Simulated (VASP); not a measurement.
The system is CaRhO3.

```xyz
5
Lattice="3.9542 0.0000 0.0000 0.0000 3.9542 0.0000 0.0000 0.0000 3.9542" Properties=species:S:1:pos:R:3 pbc="T T T"
Rh    1.9771    1.9771    1.9771
Ca    0.0000    0.0000    0.0000
O     0.0000    1.9771    1.9771
O     1.9771    0.0000    1.9771
O     1.9771    1.9771    0.0000
```

The cell comes from a database or a generator and needn't be the stable form of this composition.

| Property | Result |
| --- | --- |
| Program | VASP 6.6.1 |
| Task | single point |
| Functional | PBE |
| Potentials or basis | VASP PAW PBE potentials, release 64 (Rh_pv, Ca_sv, O) |
| Cutoff | 520 eV |
| k mesh | 7 × 7 × 7 |
| Occupations | fermi-dirac, width 0.05 eV |
| Spin | no spin polarisation |

On this cell: pressure -3.8 GPa; largest force zero by symmetry; band gap on the k mesh none (metal or under the smearing width).

The same run follows on a disturbed copy (atoms moved at random, drawn with an rms of 0.05 Å):

```
Rh Ca O
1.0
     3.95421    0.00000    0.00000
     0.00000    3.95421    0.00000
     0.00000    0.00000    3.95421
Rh Ca O
1 1 3
Cartesian
  1.9675 1.9619 1.9617
  0.0275 -0.0096 -0.0398
  -0.0136 1.9788 1.9812
  1.9370 -0.0158 1.9814
  1.9374 1.9657 -0.0126
```

Task: What does the disturbed cell give?

Result: The energy (extrapolated to zero smearing) moves by -1.4 meV/atom; pressure -3.8 GPa; largest force 0.241 eV/Å; band gap on the k mesh none (metal or under the smearing width).

Forces on the atoms (eV/Å):
```
Rh   0.198 -0.047 -0.129
Ca   0.086 -0.027 -0.055
O   -0.089  0.021  0.065
O   -0.098  0.067  0.064
O   -0.097 -0.014  0.055
```

The energy falls, though the first cell shows no forces: that form is unstable against this distortion, unless noise or another electronic state is at work.

Caveats: an odd number of electrons without spin polarisation forces a metal; a magnetic or distorted state may lie lower.

Cost: of two timed runs behind this (PBE single point; inputs of 5 atoms), the shorter took 17 s of wall time and the longer 2.4 min, on one MPI rank of Intel Xeon 6975P-C (Granite Rapids). Launch command: `mpirun -np 1 vasp_std > vasp.out`. The hosts were shared with other jobs.
